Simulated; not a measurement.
A relaxation computed with an electronic-structure code, from input to last step.

```yaml
crystal:
  lattice:
    - [5.484234, 0.352126, -0.196595]
    - [0.352126, 5.815187, -0.038217]
    - [-0.196595, -0.038217, 5.626977]
  atoms:
    - { symbol: P, position: [0.5837832382, 0.3881325205, 0.5405076506] }
    - { symbol: P, position: [0.9432512748, 0.0415042986, 0.5258614587] }
    - { symbol: P, position: [0.4167319371, 0.7240212156, 0.640433257] }
    - { symbol: P, position: [0.3303535919, 0.3368737876, 0.9194278151] }
    - { symbol: P, position: [0.9010160592, 0.5533679997, 0.8177827947] }
    - { symbol: P, position: [0.9186811514, 0.770544742, 0.1955422389] }
    - { symbol: Pt, position: [0.8215510758, 0.3645482484, 0.1899917733] }
    - { symbol: Pt, position: [0.3484615427, 0.091303774, 0.3536391632] }
    - { symbol: Pt, position: [0.1595362527, 0.9499969336, 0.9159843133] }
  symmetry: { detect: false }
basis:
  ecutwfc: 420
kpoints:
  mp_grid: { grid: [3, 2, 3], shift: [0.0, 0.5, 0.0] }
hamiltonian:
  xc: pbe
scf:
  occupations: { method: gaussian, width: 0.1 }
  lower_state_search: "off"
output:
  forces: true
  stress: true
  eigenvalues: true
relax:
  adjacent_minimum: "off"
  f_tol: 0.04
  max_steps: 70
  cell: { stress_tol: 0.3 }
```

```bash
dft run input.yaml --threads 2 --pin off --max-ram 4096MiB --backend cpu --events-out ev --progress --plain --runs-dir out
```

Method: DFT PBE, scalar-relativistic, plane waves, PAW.

Of 20 frames 10 are shown, positions in Å and forces in eV/Å; the SCF threshold varies from step to step. Steps run on the plane waves of an earlier cell, with a Pulay correction in the pressure. The basis is chosen afresh for the last frame, the zero of the energies, and can be on the way; energy and pressure step there, also at an unchanged geometry.

```xyz
9
Lattice="5.4842 0.3521 -0.1966 0.3521 5.8152 -0.0382 -0.1966 -0.0382 5.6270" Properties=species:S:1:pos:R:3:forces:R:3 pbc="T T T" step=1 free_energy_over_end_meV_per_atom=590.01 pressure_GPa=-9.34
P     3.2320    2.4420    2.9118   -0.2070   -1.6090   -0.6160
P     5.0842    0.5534    2.7720    1.1600    0.0760   -0.8630
P     2.4145    4.3326    3.4941   -0.0140    2.2440   -0.0590
P     1.7496    2.0402    5.0958   -0.5120   -1.0720    0.4220
P     4.9755    3.5040    4.4034    0.1210   -0.6050    0.5090
P     5.2711    4.7969    0.8903    0.1260    0.0360    0.1040
Pt    4.5966    2.4019    0.8936    0.2440    0.5590    0.0930
Pt    1.8737    0.6401    1.9179   -0.4610    0.0010    0.4290
Pt    1.0294    5.5456    5.0866   -0.4560    0.3710   -0.0180
9
Lattice="5.0444 0.3685 -0.1499 0.3621 5.5565 0.0892 -0.1407 0.0831 5.6308" Properties=species:S:1:pos:R:3:forces:R:3 pbc="T T T" step=3 free_energy_over_end_meV_per_atom=370.06 pressure_GPa=1.70
P     2.9133    2.3711    3.0289   -0.3370    0.0230    0.5090
P     4.7993    0.6048    2.7056   -0.0260   -0.5150   -0.0120
P     2.4268    4.5201    3.5643    0.3430    0.1830    0.2220
P     1.6408    1.9043    5.2806   -0.1710    0.0860   -0.1330
P     4.6414    3.4127    4.5499    0.3770    0.1120   -0.1300
P     4.8192    4.6289    1.0914   -0.3140    0.2920    0.5960
Pt    4.2414    2.3471    1.0176   -0.2320    0.1600    0.0000
Pt    1.7877    0.6744    1.8360    0.7600    0.2920   -0.7070
Pt    0.8982    5.4090    5.2012   -0.4010   -0.6340   -0.3440
9
Lattice="4.9349 0.4186 -0.0858 0.4148 5.4641 0.1208 -0.0670 0.1091 5.8001" Properties=species:S:1:pos:R:3:forces:R:3 pbc="T T T" step=5 free_energy_over_end_meV_per_atom=263.11 pressure_GPa=1.02
P     2.8620    2.3064    3.3373    0.0790    0.2180   -0.0940
P     4.9357    0.6982    2.7836    0.1690   -0.3230   -0.1730
P     2.5853    4.5678    3.7365   -0.1510   -0.1980    0.0740
P     1.5834    1.7615    5.3224   -0.2380    0.1530    0.1010
P     4.6807    3.4565    4.8766    0.2890   -0.4470    0.3660
P     4.5274    4.8031    1.3256    0.0320    0.3890    0.1580
Pt    4.0941    2.5235    1.2352   -0.2830    0.5430    0.0760
Pt    2.0288    0.6327    1.6920    0.0380   -0.1280   -0.1550
Pt    0.8753    5.1365    5.3108    0.0650   -0.2070   -0.3540
9
Lattice="5.1704 0.3925 -0.1162 0.4025 5.5491 0.2744 -0.1164 0.2605 5.7926" Properties=species:S:1:pos:R:3:forces:R:3 pbc="T T T" step=7 free_energy_over_end_meV_per_atom=190.03 pressure_GPa=-1.89
P     2.9465    2.4052    3.4764   -0.2240    0.4180    0.2500
P     5.3047    0.7538    2.5993    0.3890    0.2490   -0.4730
P     2.6584    4.6372    3.8752   -0.0920    0.0430   -0.1800
P     1.4829    1.8044    5.3198   -0.0930   -0.5490    0.2020
P     4.8710    3.4868    5.0796   -0.0460    0.0050    0.3940
P     4.7164    5.0779    1.3482   -0.0520   -0.0720   -0.2600
Pt    4.0849    2.8501    1.4598    0.2730   -0.2910   -0.0880
Pt    2.2437    0.6471    1.6534    0.0710   -0.0390    0.2200
Pt    0.8374    5.2130    5.2537   -0.2250    0.2370   -0.0650
9
Lattice="5.2561 0.2030 -0.1426 0.2165 5.5573 0.5439 -0.1644 0.5301 5.7396" Properties=species:S:1:pos:R:3:forces:R:3 pbc="T T T" step=9 free_energy_over_end_meV_per_atom=84.98 pressure_GPa=0.76
P     2.9023    2.7557    3.7605    0.3810    0.2170    0.0060
P     5.4177    0.7598    2.2555    0.2760   -0.4830    0.0750
P     2.4736    4.8824    4.1370    0.1160    0.2640    0.1350
P     1.3409    1.8224    5.3033    0.1900    0.0130   -0.0590
P     4.7939    3.3860    5.2955    0.1070    0.0340   -0.2070
P     4.5818    4.9946    1.4217   -0.3970   -0.2050   -0.1090
Pt    4.2689    2.6762    1.7789   -0.3980    0.3930    0.4260
Pt    2.3611    0.5925    1.6124   -0.1780    0.0740   -0.2420
Pt    0.4409    5.3884    5.2244   -0.0970   -0.3060   -0.0260
9
Lattice="5.0020 -0.0762 -0.1031 -0.1081 5.8079 0.6608 -0.1199 0.6500 5.7579" Properties=species:S:1:pos:R:3:forces:R:3 pbc="T T T" step=12 free_energy_over_end_meV_per_atom=5.37 pressure_GPa=0.25
P     2.8754    3.0352    4.0209   -0.0020    0.0050    0.1120
P     4.9727    0.4885    2.2910    0.1120   -0.0140    0.0220
P     2.3135    5.2044    4.2702   -0.1470    0.0670   -0.3020
P     1.2338    1.9513    5.2293    0.0740   -0.0430    0.1810
P     4.5754    3.3389    5.5248    0.0390   -0.1530   -0.0320
P     3.8995    4.8960    1.5103   -0.0110   -0.1550    0.1280
Pt    3.8961    2.5662    1.9717   -0.0430    0.1900    0.0740
Pt    2.0617    0.2894    1.4390    0.0100    0.0820   -0.1410
Pt    0.2324    5.6423    5.3334   -0.0330    0.0200   -0.0420
9
Lattice="5.0102 -0.1080 -0.0953 -0.1424 5.7941 0.6063 -0.1082 0.5979 5.7693" Properties=species:S:1:pos:R:3:forces:R:3 pbc="T T T" step=14 free_energy_over_end_meV_per_atom=2.09 pressure_GPa=0.06
P     2.8785    2.9929    4.0330   -0.0300   -0.0230   -0.0080
P     4.9982    0.4365    2.3226   -0.0240    0.0050    0.0880
P     2.2515    5.1622    4.1421    0.0280   -0.0040   -0.0630
P     1.2528    1.9181    5.2487   -0.0300    0.0820   -0.1090
P     4.5803    3.2546    5.5398    0.0640   -0.0200    0.0810
P     3.8788    4.8295    1.4939   -0.0230   -0.0420   -0.0640
Pt    3.8954    2.5142    1.9886   -0.0010    0.0440   -0.0420
Pt    2.0454    0.2194    1.3738    0.0380   -0.0200    0.1350
Pt    0.2388    5.5887    5.3182   -0.0230   -0.0230   -0.0160
9
Lattice="5.0163 -0.1031 -0.0839 -0.1368 5.7981 0.6174 -0.0974 0.6078 5.7706" Properties=species:S:1:pos:R:3:forces:R:3 pbc="T T T" step=16 free_energy_over_end_meV_per_atom=1.77 pressure_GPa=-0.06
P     2.8994    3.0060    4.0493   -0.0230   -0.0030   -0.0140
P     4.9977    0.4419    2.3413   -0.0070   -0.0150    0.0170
P     2.2677    5.1700    4.1502    0.0090    0.0040   -0.0090
P     1.2654    1.9324    5.2472    0.0080    0.0010   -0.0090
P     4.6052    3.2703    5.5617    0.0240    0.0030    0.0170
P     3.8857    4.8404    1.5053   -0.0100    0.0070    0.0010
Pt    3.9031    2.5256    2.0018    0.0090   -0.0010    0.0000
Pt    2.0447    0.2246    1.3830    0.0090    0.0020    0.0120
Pt    0.2626    5.5987    5.3357   -0.0200    0.0020   -0.0160
9
Lattice="5.0004 -0.1172 -0.0777 -0.1524 5.8030 0.6384 -0.0910 0.6283 5.7894" Properties=species:S:1:pos:R:3:forces:R:3 pbc="T T T" step=18 free_energy_over_end_meV_per_atom=0.14 pressure_GPa=0.07
P     2.8882    3.0145    4.0760    0.0130   -0.0060    0.0120
P     4.9758    0.4394    2.3547    0.0410   -0.0340    0.0130
P     2.2598    5.1787    4.1797   -0.0140    0.0140    0.0290
P     1.2592    1.9436    5.2736    0.0210    0.0050   -0.0340
P     4.5912    3.2741    5.5985   -0.0320    0.0180   -0.0050
P     3.8607    4.8391    1.5309    0.0160   -0.0260   -0.0040
Pt    3.8839    2.5235    2.0252    0.0100    0.0270   -0.0200
Pt    2.0423    0.2262    1.3927   -0.0530    0.0180   -0.0090
Pt    0.2509    5.6198    5.3627    0.0000   -0.0160    0.0170
9
Lattice="5.0042 -0.1049 -0.0803 -0.1396 5.8101 0.6362 -0.0939 0.6258 5.7836" Properties=species:S:1:pos:R:3:forces:R:3 pbc="T T T" step=20 free_energy_over_end_meV_per_atom=0.00 pressure_GPa=-0.03
P     2.8939    3.0241    4.0682    0.0000   -0.0040   -0.0010
P     4.9825    0.4461    2.3506    0.0050    0.0000   -0.0090
P     2.2657    5.1897    4.1767   -0.0010    0.0070   -0.0050
P     1.2613    1.9467    5.2614    0.0100   -0.0010    0.0080
P     4.5969    3.2907    5.5872   -0.0080    0.0040    0.0130
P     3.8762    4.8519    1.5289    0.0010    0.0020   -0.0030
Pt    3.8958    2.5361    2.0193   -0.0040    0.0040   -0.0020
Pt    2.0419    0.2318    1.3894   -0.0020    0.0000    0.0020
Pt    0.2574    5.6253    5.3594    0.0000   -0.0110   -0.0030
```

Time: 120 s on 2 threads of Intel(R) Xeon(R) Platinum 8488C (Sapphire Rapids), with other jobs on the host, peak memory 0.5 GiB.

The k mesh is coarse. Spin–orbit coupling is left out, which can shift energies with elements as heavy as these.